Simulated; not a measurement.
# MnAu4 (I4/m): settings compared

One crystal, MnAu4, is run at these levels: revPBE+D3(BJ), revPBE+D4, BLYP+D3(BJ); tasks: relaxation of cell and atoms.

All numbers are computed with an electronic-structure code; they aren't measurements. Logs are shortened: lines on timing, memory, paths and dates and some standing lists are left out, and cuts for length are marked.

## 1. The crystal as given

The structure is tetragonal, space group I4/m (No. 87). The conventional cell has a = 6.531 Å, b = 6.531 Å, c = 4.002 Å, α = 90.00°, β = 90.00°, γ = 90.00°. Around Au (site symmetry m) lie 9 Au at 2.85 to 2.98 Å and 3 Mn at 2.86 to 2.93 Å. Mn (site symmetry 4/m) has 12 Au at 2.86 to 2.93 Å as nearest neighbours.

The cell is a database's computed one.

## 2. Relaxation of cell and atoms, revPBE+D3(BJ), collinear spin, ferromagnetic start

The input, input.yaml:

```yaml
crystal:
  lattice:
    - [-3.2652766479, 3.2652766479, 2.0010586799]
    - [3.2652766479, -3.2652766479, 2.0010586799]
    - [3.2652766479, 3.2652766479, -2.0010586799]
  atoms:
    - { symbol: Au, position: [0.601544965, 0.204611735, 0.8061567] }
    - { symbol: Au, position: [0.795388265, 0.601544965, 0.39693323] }
    - { symbol: Au, position: [0.204611735, 0.398455035, 0.60306677] }
    - { symbol: Au, position: [0.398455035, 0.795388265, 0.1938433] }
    - { symbol: Mn, position: [0.0, 0.0, 0.0], spin: 4.0 }
hamiltonian:
  xc: revpbe
  pseudopotentials: { kind: paw }
  dispersion: d3bj
magnetization:
  spin_polarized: true
kpoints:
  mp_grid: { grid: [8, 8, 8] }
scf:
  occupations: { method: fermi_dirac, width: 0.05 }
output:
  forces: true
  stress: true
relax:
  f_tol: 0.01
  max_steps: 40
  cell: { stress_tol: 0.05 }
```

Potentials or basis: built-in PAW.

Command:

```sh
$ dft run input.yaml --threads 2 --pin off --max-ram 5632MiB --backend cpu --events-out ev --progress --plain --runs-dir out
```

What it wrote:

```text
Warning: RAYON_NUM_THREADS=2 ignored (pool sized by the plan → 2); use --threads N
Engine: dft, x86_64-unknown-linux-gnu
Pseudopotentials: kind: paw
Pseudopotential: Au, paw, valence charge 19, recommended cutoff 420 eV (normal), Au.paw
Pseudopotential: Mn, paw, valence charge 15, recommended cutoff 420 eV (normal), Mn.paw
Functional definition: revPBE
  parameter kappa = 1.245
  parameter beta = 0.06672455060314922
  exchange = pbe_x(kappa = kappa, mu = beta*pi^2/3)
  correlation = pbe_c(beta = beta)
Crystal: 5 atoms, lattice volume = 85.341 Å³
Basis set: ecut = 420 eV, 1671 PW (Γ), exchange–correlation on 72×72×72 points (8 copies of the dense FFT grid, shifted against one another)
Bands: 57, of which v1, the nominal top of the filled ones, is band 46 counted from 1 (45 counted from 0)
Symmetry: 8 space group operations
Space group: I4/m (ITA 87), of the structure as read, at distance tolerance 4.4e-5 Å
Magnetic group: BNS 87.75 (UNI 735), of the structure as read, at distance tolerance 4.4e-5 Å
k-points: 78 of 512
Non-local potential: Au, projectors of the file, l = 0: 3, l = 1: 2, l = 2: 2, l = 3: 1
Non-local potential: Mn, projectors of the file, l = 0: 3, l = 1: 2, l = 2: 3, l = 3: 1
PAW form: soft (Blöchl's): semilocal exchange-correlation on the pseudo side does not see the compensation charge
PAW frozen core: Au, regenerated for the run's functional, and the local potential with it (the file was generated under x = pbe(κ = 0.804, μ = 0.2195149727645171), c = pbe(β = 0.06672455060314922))
PAW frozen core: Mn, regenerated for the run's functional, and the local potential with it (the file was generated under x = pbe(κ = 0.804, μ = 0.2195149727645171), c = pbe(β = 0.06672455060314922))
PAW one-centre angular grid: Au, 590 points (default); XC on 64 Gauss nodes
PAW one-centre angular grid: Mn, 590 points (default); XC on 64 Gauss nodes
Initial density: superposition of atomic densities (chi_scale 0.1, normalization cell, long waves kept (reshape's long-wave potential 0.01 eV rms))
Starting moments: Σ|m| = 4 μB on 1 of 5 sites
Initial wavefunctions: pseudopotential atomic-orbital guess
Functional: x = revpbe(κ = 1.245, μ = 0.2195149727645171), c = pbe(β = 0.06672455060314922)
SCF iter   1: F=—  HF=-56551.095219 eV  |F-HF|=—  |Δ(HF+E_count)|=         —  Δρ=1.11e-1 (↑9.52e-2 ↓1.11e-1)  dr2=5.64e1  dr2_m=8.06e-2  M=3.596 μB ∫|m|=3.799 μB  β_m=0.30  ethr=3.10e-3  ⟨swp⟩=5.6  Hψ=28434  notcnv=0  defer=47
Mixer restart at iter 1: flushing history
preconditioner: auto → Kerker (q_TF=auto, 2.758 Å⁻¹)  [metal: Δε(μ)=0.004 eV  Ē_g=8.659 eV  σ=0.050 eV  W_gap=0.02  n_scr=36 (ndim 8)  ℏωp=28.7 eV  f_vac=0.000  D(μ)=2.70/eV (n_scr^D=16)]
spin=Collinear: Kerker preconditioning applied to the charge; magnetization (m = ρ↑ − ρ↓) channel mixes plain (no charge-response kernel on spin).
SCF iter   2: F=—  HF=-56548.102536 eV  |F-HF|=—  |Δ(HF+E_count)|=    2.99e0  Δρ=4.92e-2 (↑4.24e-2 ↓4.92e-2)  dr2=1.54e1  dr2_m=1.45e-2  M=3.761 μB ∫|m|=4.048 μB  β_m=0.41  ethr=3.10e-3  ⟨swp⟩=3.1  Hψ=19241  notcnv=0  defer=445
SCF iter   3: F=—  HF=-56545.846767 eV  |F-HF|=—  |Δ(HF+E_count)|=    2.26e0  Δρ=1.61e-2 (↑1.61e-2 ↓1.52e-2)  dr2=2.30e0  dr2_m=4.48e-3  M=3.836 μB ∫|m|=4.188 μB  β_m=0.53  ethr=3.10e-3  ⟨swp⟩=3.0  Hψ=15766  notcnv=0  defer=443
SCF iter   4: F=—  HF=-56545.284880 eV  |F-HF|=—  |Δ(HF+E_count)|=   5.62e-1  Δρ=1.38e-2 (↑8.71e-3 ↓1.38e-2)  dr2=2.68e-1  dr2_m=1.59e-2  M=3.963 μB ∫|m|=4.344 μB  β_m=0.72  ethr=2.53e-3  ⟨swp⟩=2.1  Hψ=11857  notcnv=0  defer=464
SCF iter   5: F=—  HF=-56545.542063 eV  |F-HF|=—  |Δ(HF+E_count)|=         —  Δρ=1.35e-2 (↑3.65e-3 ↓1.35e-2)  dr2=1.21e-1  dr2_m=5.18e-2  M=4.157 μB ∫|m|=4.528 μB  β_m=0.72  ethr=2.94e-4  ⟨swp⟩=2.1  Hψ=15666  notcnv=0  defer=477
Mixer restart at iter 5: flushing history
SCF iter   6: F=—  HF=-56545.572098 eV  |F-HF|=—  |Δ(HF+E_count)|=   3.00e-2  Δρ=6.03e-3 (↑6.03e-3 ↓4.44e-3)  dr2=6.40e-3  dr2_m=1.91e-2  M=4.179 μB ∫|m|=4.553 μB  β_m=0.86  ethr=1.33e-4  ⟨swp⟩=2.3  Hψ=15712  notcnv=0  defer=477
SCF iter   7: F=—  HF=-56545.567209 eV  |F-HF|=—  |Δ(HF+E_count)|=   4.89e-3  Δρ=2.41e-3 (↑2.41e-3 ↓1.93e-3)  dr2=1.80e-2  dr2_m=9.14e-5  M=4.180 μB ∫|m|=4.551 μB  β_m=0.78  ethr=7.04e-6  ⟨swp⟩=2.0  Hψ=17444  notcnv=0  defer=480
SCF iter   8: F=—  HF=-56545.562718 eV  |F-HF|=—  |Δ(HF+E_count)|=   4.49e-3  Δρ=6.71e-4 (↑6.71e-4 ↓6.25e-4)  dr2=6.37e-4  dr2_m=6.90e-6  M=4.182 μB ∫|m|=4.555 μB  β_m=0.89  ethr=7.04e-6  ⟨swp⟩=2.0  Hψ=16690  notcnv=0  defer=480
SCF iter   9: F=—  HF=-56545.563298 eV  |F-HF|=—  |Δ(HF+E_count)|=   5.80e-4  Δρ=2.85e-4 (↑2.32e-4 ↓2.85e-4)  dr2=1.90e-4  dr2_m=1.39e-6  M=4.178 μB ∫|m|=4.551 μB  β_m=0.94  ethr=7.00e-7  ⟨swp⟩=2.0  Hψ=14251  notcnv=0  defer=478
SCF iter  10: F=—  HF=-56545.563315 eV  |F-HF|=—  |Δ(HF+E_count)|=   1.68e-5  Δρ=6.10e-5 (↑6.10e-5 ↓3.45e-5)  dr2=7.69e-6  dr2_m=6.74e-7  M=4.178 μB ∫|m|=4.551 μB  β_m=0.97  ethr=2.09e-7  ⟨swp⟩=2.2  Hψ=14432  notcnv=0  defer=478
SCF iter  11: F=—  HF=-56545.563316 eV  |F-HF|=—  |Δ(HF+E_count)|=   1.10e-6  Δρ=2.09e-5 (↑2.09e-5 ↓1.63e-5)  dr2=1.37e-6  dr2_m=8.42e-9  M=4.178 μB ∫|m|=4.551 μB  β_m=0.99  ethr=8.45e-9  ⟨swp⟩=2.0  Hψ=15355  notcnv=0  defer=478
SCF iter  12: F=—  HF=-56545.563316 eV  |F-HF|=—  |Δ(HF+E_count)|=   2.15e-7  Δρ=4.48e-6 (↑2.85e-6 ↓4.48e-6)  dr2=6.29e-8  dr2_m=7.86e-10  M=4.178 μB ∫|m|=4.551 μB  β_m=0.99  ethr=1.51e-9  ⟨swp⟩=2.1  Hψ=13223  notcnv=0  defer=478
SCF iter  13: F=-56545.563316 eV  HF=-56545.563316 eV  |F-HF|=2.73e-9  |Δ(HF+E_count)|=   6.68e-9  Δρ=8.72e-7 (↑8.72e-7 ↓8.48e-7)  dr2=3.96e-9  dr2_m=1.13e-11  M=4.178 μB ∫|m|=4.551 μB  ethr=6.91e-11  ⟨swp⟩=2.0  Hψ=25285  notcnv=0
SCF 1 converged in 13 iterations: F = -56545.563316 eV  dr2 = 3.96e-9
[... 63 lines left out ...]
SCF iter   5: F=—  HF=-56545.625476 eV  |F-HF|=—  |Δ(HF+E_count)|=   5.20e-8  Δρ=3.05e-6 (↑1.83e-6 ↓3.05e-6)  dr2=1.62e-8  dr2_m=3.97e-10  M=4.100 μB ∫|m|=4.480 μB  β_m=0.96  ethr=3.45e-11  ⟨swp⟩=2.0  Hψ=13030  notcnv=0
SCF iter   6: F=-56545.625476 eV  HF=-56545.625476 eV  |F-HF|=2.07e-8  |Δ(HF+E_count)|=   2.98e-8  Δρ=4.19e-6 (↑1.37e-6 ↓4.19e-6)  dr2=2.48e-8  dr2_m=4.56e-9  M=4.099 μB ∫|m|=4.480 μB  ethr=1.78e-11  ⟨swp⟩=2.0  Hψ=30341  notcnv=0
SCF 5 converged in 6 iterations: F = -56545.625476 eV  dr2 = 2.48e-8
relax step   5: F+E_penalty+E_count = -56545.62547557 eV  Δ(F+E_penalty+E_count) = -5.629e-7 eV  max|allowed force component| = 1.782e-4 eV/Å  Δτ_max = 0.0003 Å  P = +0.002 GPa  Ω = 81.996 Å³  energy of the carried Pulay correction = +1.424e-3 eV  (6 SCF iters, dr2 threshold 2.89e-8 eV, accepted)
Initial wavefunctions: pseudopotential atomic-orbital guess (no wavefunctions were taken with the density)
iter 1 solved again at ethr=6.95e-9 eV; its pass at ethr=3.10e-3 eV (dr2=6.33e-6 eV) is discarded
SCF iter   1: F=—  HF=-56545.623964 eV  |F-HF|=—  |Δ(HF+E_count)|=         —  Δρ=6.03e-5 (↑6.03e-5 ↓5.98e-5)  dr2=4.20e-6  dr2_m=1.80e-7  M=4.100 μB ∫|m|=4.480 μB  β_m=0.65  ethr=6.95e-9  ⟨swp⟩=4.0  Hψ=57544  notcnv=0
spin=Collinear: Kerker preconditioning applied to the charge; magnetization (m = ρ↑ − ρ↓) channel mixes plain (no charge-response kernel on spin).
SCF iter   2: F=—  HF=-56545.623964 eV  |F-HF|=—  |Δ(HF+E_count)|=   4.99e-7  Δρ=2.27e-5 (↑2.23e-5 ↓2.27e-5)  dr2=6.05e-7  dr2_m=2.51e-8  M=4.100 μB ∫|m|=4.480 μB  β_m=0.62  ethr=4.61e-9  ⟨swp⟩=2.0  Hψ=15995  notcnv=0
SCF iter   3: F=—  HF=-56545.623964 eV  |F-HF|=—  |Δ(HF+E_count)|=   2.74e-7  Δρ=6.97e-6 (↑4.33e-6 ↓6.97e-6)  dr2=5.16e-8  dr2_m=2.40e-9  M=4.100 μB ∫|m|=4.480 μB  β_m=0.68  ethr=6.65e-10  ⟨swp⟩=2.2  Hψ=11232  notcnv=0
SCF iter   4: F=—  HF=-56545.623964 eV  |F-HF|=—  |Δ(HF+E_count)|=   3.77e-7  Δρ=7.69e-6 (↑2.57e-6 ↓7.69e-6)  dr2=6.29e-8  dr2_m=1.50e-8  M=4.100 μB ∫|m|=4.480 μB  β_m=0.68  ethr=5.68e-11  ⟨swp⟩=2.0  Hψ=13357  notcnv=0
SCF iter   5: F=—  HF=-56545.623965 eV  |F-HF|=—  |Δ(HF+E_count)|=   2.09e-7  Δρ=6.63e-6 (↑1.86e-6 ↓6.63e-6)  dr2=7.52e-8  dr2_m=8.59e-9  M=4.100 μB ∫|m|=4.480 μB  β_m=0.84  ethr=5.68e-11  ⟨swp⟩=1.8  Hψ=10313  notcnv=0
SCF iter   6: F=—  HF=-56545.623965 eV  |F-HF|=—  |Δ(HF+E_count)|=   1.48e-7  Δρ=5.37e-6 (↑5.37e-6 ↓1.64e-6)  dr2=1.63e-8  dr2_m=4.65e-9  M=4.099 μB ∫|m|=4.479 μB  β_m=0.83  ethr=5.68e-11  ⟨swp⟩=2.2  Hψ=15454  notcnv=0
SCF iter   7: F=—  HF=-56545.623965 eV  |F-HF|=—  |Δ(HF+E_count)|=   1.13e-8  Δρ=1.12e-6 (↑9.12e-7 ↓1.12e-6)  dr2=4.90e-9  dr2_m=1.79e-11  M=4.099 μB ∫|m|=4.479 μB  β_m=0.91  ethr=1.79e-11  ⟨swp⟩=2.0  Hψ=15401  notcnv=0
SCF iter   8: F=—  HF=-56545.623965 eV  |F-HF|=—  |Δ(HF+E_count)|=   4.07e-9  Δρ=1.55e-7 (↑1.55e-7 ↓8.63e-8)  dr2=6.18e-11  dr2_m=2.16e-12  M=4.099 μB ∫|m|=4.479 μB  β_m=0.96  ethr=5.38e-12  ⟨swp⟩=2.0  Hψ=13353  notcnv=0
SCF iter   9: F=—  HF=-56545.623965 eV  |F-HF|=—  |Δ(HF+E_count)|=  4.37e-11  Δρ=7.91e-8 (↑4.77e-8 ↓7.91e-8)  dr2=1.73e-11  dr2_m=2.33e-13  M=4.099 μB ∫|m|=4.479 μB  β_m=0.94  ethr=1.00e-12  ⟨swp⟩=1.0  Hψ=8892  notcnv=0
SCF iter  10: F=-56545.623965 eV  HF=-56545.623965 eV  |F-HF|=2.91e-11  |Δ(HF+E_count)|=  1.46e-11  Δρ=5.00e-9 (↑5.00e-9 ↓3.75e-9)  dr2=5.90e-14  dr2_m=1.47e-15  M=4.099 μB ∫|m|=4.479 μB  ethr=1.00e-12  ⟨swp⟩=2.6  Hψ=25501  notcnv=0
SCF 6 converged in 10 iterations: F = -56545.623965 eV  dr2 = 5.90e-14
relax step   6: F+E_penalty+E_count = -56545.62396476 eV  Δ(F+E_penalty+E_count) = +1.511e-3 eV  max|allowed force component| = 1.451e-4 eV/Å  Δτ_max = 0.0000 Å  P = +0.010 GPa  Ω = 81.996 Å³  stress off target by 2.06e-2 GPa  SCF on the basis re-selected at this cell (its energy is not comparable with the rows above)  (10 SCF iters)
basis re-selected at this cell: Δ(F+E_penalty+E_count) = +1.511e-3 eV, ΔP = +0.008 GPa vs the last step (what re-selecting the basis moved, of the pressure what is left beyond the Pulay correction that the steps carried, after the strain that the cell walked since its last selection, with what the two solves' SCF thresholds leave and, on support functions, any second-order correction that the steps lacked; it is no measure of the basis error at this ecutwfc). This SCF's stress stands 2.06e-2 GPa from its target on what of the cell is left free (relax.cell.stress_tol is 5.00e-2 GPa) and its largest allowed force component is 1.45e-4 eV/Å (relax.f_tol is 1.00e-2 eV/Å): within both
SCF converged after 10 iterations
Magnetization: 4.0994 μB (47.5497 up, 43.4503 down)
Absolute magnetization: 4.4852 μB (∫|ρ↑−ρ↓|, with the PAW one-centre terms)
Spin contamination: 0.2820 ħ² per cell (⟨S²⟩ above its minimum at these occupations)
Per-site moments (μB) at R_I (Å): [(0.03005259700185634, 1.1595167844397622), (0.030052597001856293, 1.1595167844397622), (0.03005259700185648, 1.1595167844397622), (0.030052597001856782, 1.1595167844397622), (3.964174339981714, 1.1623078617705875)]
Free energy (F): -56545.623965 eV
Harris-Foulkes:  -56545.623965 eV  (|F-HF|=2.91e-11)
Internal energy: -56545.610233 eV  (E = F + TS)
E sigma→0 (E₀):  -56545.617099 eV
Entropy (-TS):   -0.013732 eV (-2.746 meV/atom)
Fermi energy:    20.133942 eV
--- Per-component energies (eV) ---
  E_band       = -1051.172147
  E_kinetic    = 2722.316035
  E_local      = -8667.420426  (includes V_loc(G=0)·N_el)
  E_nonlocal   = 540.810471
  E_hartree    = 3674.479189
  E_xc         = -1027.309932
  E_vxc        = -1247.315201  (∫ρ·V_xc dr)
  E_paw        = -40174.106609  (= ΣΔE_a)
  E_vpaw       = -1748.527395  (= ΣTr[D̂ρ^β])
  E_aug_tail   = 0.005989  (compensation charges beyond the density's cutoff)
  E_ewald      = -13608.676316
  E_disp       = -5.536401  (pairwise vdW)
  E_core_change = -0.172234  (= ΣΔE_core)
  E_smearing   = -0.013732  (= −TS)
  E_closure    = 0.000000  (closes the sum)
  Σ components = -56545.623965   (vs F -56545.623965, Δ=0.00e0)
--- Forces (eV/Å), atoms counted from 1 ---
  atom   1  Au     0.00013799     0.00014515     0.00000000
  atom   2  Au     0.00014515    -0.00013799     0.00000000
  atom   3  Au    -0.00014515     0.00013799    -0.00000000
  atom   4  Au    -0.00013799    -0.00014515     0.00000000
  atom   5  Mn    -0.00000000    -0.00000000    -0.00000000
  max |Σ_I F_I| component: 6.94e-18 eV/Å
--- Stress (GPa, compression-positive) ---
        0.020628       0.000000       0.000000
       -0.000000       0.020628       0.000000
       -0.000000       0.000000      -0.012618
  P = ⅓ Tr σ = 0.0095 GPa (0.095 kbar)
--- Relaxed structure (5 steps of the walk, 4 accepted, 1 SCFs on fresh bases) ---
  F+E_penalty+E_count = -56545.62396476 eV   max|allowed force component| = 1.451e-4 eV/Å   (the final SCF, on the basis selected at the relaxed cell)
  cell:  # Å, volume = 81.9963 Å³
    - [-3.2222319013559444, 3.2222319013559444, 1.9743336672310927]
    - [3.2222319013559444, -3.2222319013559444, 1.9743336672310927]
    - [3.2222319013559444, 3.2222319013559444, -1.9743336672310927]
  atoms:
    - { symbol: Au, position: [0.6014269924468096, 0.20499851475847017, 0.8064255072052797] }
    - { symbol: Au, position: [0.7950014852415298, 0.6014269924468097, 0.39642847768833966] }
    - { symbol: Au, position: [0.20499851475847003, 0.3985730075531903, 0.6035715223116603] }
    - { symbol: Au, position: [0.3985730075531902, 0.7950014852415298, 0.1935744927947201] }
    - { symbol: Mn, position: [-1.6601995625436207e-21, -3.3203991250872722e-21, -4.9805986876308974e-21] }
```

Run time: 2.1 min. Hardware: 2 threads of AMD EPYC 7R13 (Zen 3), shared host; peak memory 0.84 GiB.

Results:

| Quantity | Value |
| --- | --- |
| Free energy | -56545.6240 eV |
| Relaxed volume | 16.40 Å³/atom |
| Relaxed cell | a = 4.966 Å, b = 4.966 Å, c = 4.966 Å, α = 99.09°, β = 99.09°, γ = 133.15° |
| Space group after relaxing (to 0.05 Å) | I4/m (No. 87) |
| Energy gained by relaxing | 12.1 meV/atom |
| Ionic steps | 5 |
| Pressure after relaxing | 0.0 GPa |
| Net moment | 4.10 μB per cell |
| Absolute moment | 4.49 μB per cell |
| Site moments | Au +0.03; Mn +3.96 μB |

Step by step:
```tsv
step	energy change (eV)	largest force (eV/Å)	volume (Å³)
1	0.0000	0.0399	85.34
2	-0.0604	0.0104	82.51
3	-0.0622	0.0009	81.95
4	-0.0622	0.0002	82.00
5	-0.0606	0.0002	82.00
```

Final structure:
```
Au Mn
1.0
    -3.22223    3.22223    1.97433
     3.22223   -3.22223    1.97433
     3.22223    3.22223   -1.97433
Au Mn
4 1
Direct
  0.60143 0.20500 0.80643
  0.79500 0.60143 0.39643
  0.20500 0.39857 0.60357
  0.39857 0.79500 0.19357
  0.00000 0.00000 0.00000
```

Caveat: the plane-wave basis is chosen anew once the cell has moved, so the energies of steps on either side of that aren't comparable; the PAW data sets come from PBE, with cores solved anew for the run's functional, which leaves a small shift of forces and pressure. Spin-orbit coupling is left out, which matters for the levels of Au.

## 3. Relaxation of cell and atoms, revPBE+D4, collinear spin, ferromagnetic start

Edit input.yaml of step 2 so:

```diff
@@ -14,3 +14,3 @@
   pseudopotentials: { kind: paw }
-  dispersion: d3bj
+  dispersion: d4
 magnetization:
```

Potentials or basis: built-in PAW.

Command:

```sh
$ dft run input.yaml --threads 2 --pin off --max-ram 5632MiB --backend cpu --events-out ev --progress --plain --runs-dir out
```

Run time: 1.7 min. Hardware: 2 threads of AMD EPYC 7R13 (Zen 3), shared host; peak memory 0.84 GiB.

Results (log left out):

| Item | Value |
| --- | --- |
| Free energy | -56545.0118 eV |
| Relaxed volume | 16.64 Å³/atom |
| Relaxed cell | a = 4.991 Å, b = 4.991 Å, c = 4.991 Å, α = 99.09°, β = 99.09°, γ = 133.16° |
| Space group after relaxing (to 0.05 Å) | I4/m (No. 87) |
| Energy gained by relaxing | 4.7 meV/atom |
| Ionic steps | 4 |
| Pressure after relaxing | 0.0 GPa |
| Net moment | 4.13 μB per cell |
| Absolute moment | 4.51 μB per cell |
| Site moments | Au +0.03; Mn +4.00 μB |

Step by step:
```tsv
step	energy change (eV)	largest force (eV/Å)	volume (Å³)
1	0.0000	0.0295	85.34
2	-0.0240	0.0089	83.43
3	-0.0243	0.0019	83.22
4	-0.0234	0.0019	83.22
```

Final structure:
```
Au Mn
1.0
    -3.23839    3.23839    1.98382
     3.23839   -3.23839    1.98382
     3.23839    3.23839   -1.98382
Au Mn
4 1
Direct
  0.60142 0.20493 0.80635
  0.79507 0.60142 0.39648
  0.20493 0.39858 0.60352
  0.39858 0.79507 0.19365
  0.00000 0.00000 0.00000
```

Caveat: the plane-wave basis is chosen anew once the cell has moved, so the energies of steps on either side of that aren't comparable; the PAW data sets come from PBE, with cores solved anew for the run's functional, which leaves a small shift of forces and pressure.

## 4. Relaxation of cell and atoms, BLYP+D3(BJ), collinear spin, ferromagnetic start

Edit input.yaml of step 3 so:

```diff
@@ -12,5 +12,5 @@
 hamiltonian:
-  xc: revpbe
+  xc: blyp
   pseudopotentials: { kind: paw }
-  dispersion: d4
+  dispersion: d3bj
 magnetization:
```

Command:

```sh
$ dft run input.yaml --threads 2 --pin off --max-ram 5632MiB --backend cpu --events-out ev --progress --plain --runs-dir out
```

Wall time 88 s (2 threads of AMD EPYC 7R13 (Zen 3), shared host); peak memory 0.85 GiB.

Results (log left out):

| Property | Result |
| --- | --- |
| Free energy | -56616.7592 eV |
| Relaxed volume | 16.90 Å³/atom |
| Relaxed cell | a = 5.027 Å, b = 5.027 Å, c = 5.027 Å, α = 98.91°, β = 98.91°, γ = 133.65° |
| Space group after relaxing (to 0.05 Å) | I4/m (No. 87) |
| Energy gained by relaxing | 1.4 meV/atom |
| Ionic steps | 5 |
| Pressure after relaxing | 0.0 GPa |
| Largest force after relaxing | 0.004 eV/Å |
| Net moment | 4.06 μB per cell |
| Absolute moment | 4.41 μB per cell |
| Site moments | Au +0.03; Mn +3.92 μB |

Forces in eV/Å, atoms in the order of the input:
```
Au  -0.003  0.002  0.000
Au   0.002  0.003  0.000
Au  -0.002 -0.003  0.000
Au   0.003 -0.002  0.000
Mn   0.000  0.000  0.000
```

Step by step:
```
step  energy change (eV)  largest force (eV/Å)  volume (Å³)
   1              0.0000                0.1260        85.34
   2             -0.0066                0.0153        84.59
   3             -0.0070                0.0082        84.54
   4             -0.0073                0.0039        84.49
   5             -0.0069                0.0039        84.49
```

Final structure:
```
Au Mn
1.0
    -3.26767    3.26767    1.97826
     3.26767   -3.26767    1.97826
     3.26767    3.26767   -1.97826
Au Mn
4 1
Direct
  0.60086 0.20666 0.80752
  0.79334 0.60086 0.39420
  0.20666 0.39914 0.60580
  0.39914 0.79334 0.19248
  0.00000 0.00000 0.00000
```

Caveat: the plane-wave basis is chosen anew once the cell has moved, so the energies of steps on either side of that aren't comparable; the PAW data sets come from PBE, with cores solved anew for the run's functional, which leaves a small shift of forces and pressure. The run has no spin-orbit coupling, so splittings on Au are missing.

## 5. Overview

| level | pressure (GPa) | moment (μB) | relaxed volume (Å³/atom) |
| --- | --- | --- | --- |
| revPBE+D3(BJ) | 0.0 | 4.10 | 16.40 |
| revPBE+D4 | 0.0 | 4.13 | 16.64 |
| BLYP+D3(BJ) | 0.0 | 4.06 | 16.90 |

Alike in all rows: task relaxation of cell and atoms; potentials or basis built-in PAW; spin collinear, ferromagnetic start; cell relaxed; k mesh 8 × 8 × 8; cutoff (eV) 420; smearing fermi-dirac 0.05 eV.

Caveats: the plane-wave basis is chosen anew once the cell has moved, so the energies of steps on either side of that aren't comparable; the PAW data sets come from PBE, with cores solved anew for the run's functional, which leaves a small shift of forces and pressure.

Absolute energies hang on the potentials; compare differences alone.
